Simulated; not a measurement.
# VSe2 under changes of volume

One of the cells (19.931 Å³/atom); the others are scaled copies at fixed shape and fractional positions:

```xyz
3
Lattice="3.3550 0.0000 0.0000 -1.6775 2.9055 0.0000 0.0000 0.0000 6.1340" Properties=species:S:1:pos:R:3 pbc="T T T"
Se    1.6775    0.9685    4.6005
Se    0.0000    1.9370    1.5335
V     0.0000    0.0000    0.0000
```

```yaml
Program: an electronic-structure code
Functional: PBE
Potentials_or_basis: built-in PAW
Cutoff: "420 eV (not typed: the program's choice for these potentials)"
k_mesh: 9 × 9 × 5
Occupations: fermi-dirac, width 0.05 eV
Spin: collinear spin, ferromagnetic start
Starting_moments: "[0.0, 0.0, 2.0] μB"
```

```tsv
volume (Å³/atom)	energy over the lowest point (meV/atom)	pressure (GPa)	moment (μB per cell)	largest force (eV/Å)
18.736	52.39	9.6	0.45	1.139
19.134	30.98	7.2	0.58	0.860
19.533	?	?	?	?
19.931	5.71	2.9	0.68	0.359
20.330	0.65	1.1	0.72	0.134
20.729	0.00	-0.6	0.76	0.074
21.127	3.34	-2.1	0.79	0.267
```

What does the run at 19.533 Å³/atom give?

Energy over the lowest point 15.64 meV/atom; pressure 4.9 GPa; moment 0.64 μB per cell; largest force 0.600 eV/Å.

Worked out: A Birch-Murnaghan fit of order 3 (a polynomial in V^(-2/3)) to the other rows has its minimum at 20.59 Å³/atom with B0 = V·E''(V) = 85 GPa and B' = 4.4 at fixed shape and positions, which overstates the stiffness. It gives 15.61 meV/atom at 19.533 Å³/atom, against the run's 15.64, and -dE/dV = 5.0 GPa, against 4.9. A parabola through the other rows of the moment, of slope 0.165 μB per Å³/atom there, gives 0.63 μB, against the run's 0.64.

Energies are extrapolated to zero smearing.

Caveats: this functional lacks dispersion, which binds the layers, so the pressure and a relaxed spacing across them are unreliable; forces of over 1 eV/Å show positions far from the minimum, so gaps and moduli don't describe the material at rest (some runs).

Timing: 7 timed runs behind this (PBE single point; inputs of 3 atoms) took 8.8 to 14 s of wall time each (median 12 s), on one thread of Intel Xeon at 2.3 GHz. Launch command: `dft run input.yaml --threads 1 --pin off --max-ram 3584MiB --backend cpu --events-out ev --progress --plain --runs-dir out`. The hosts were shared, and the program was a development build.
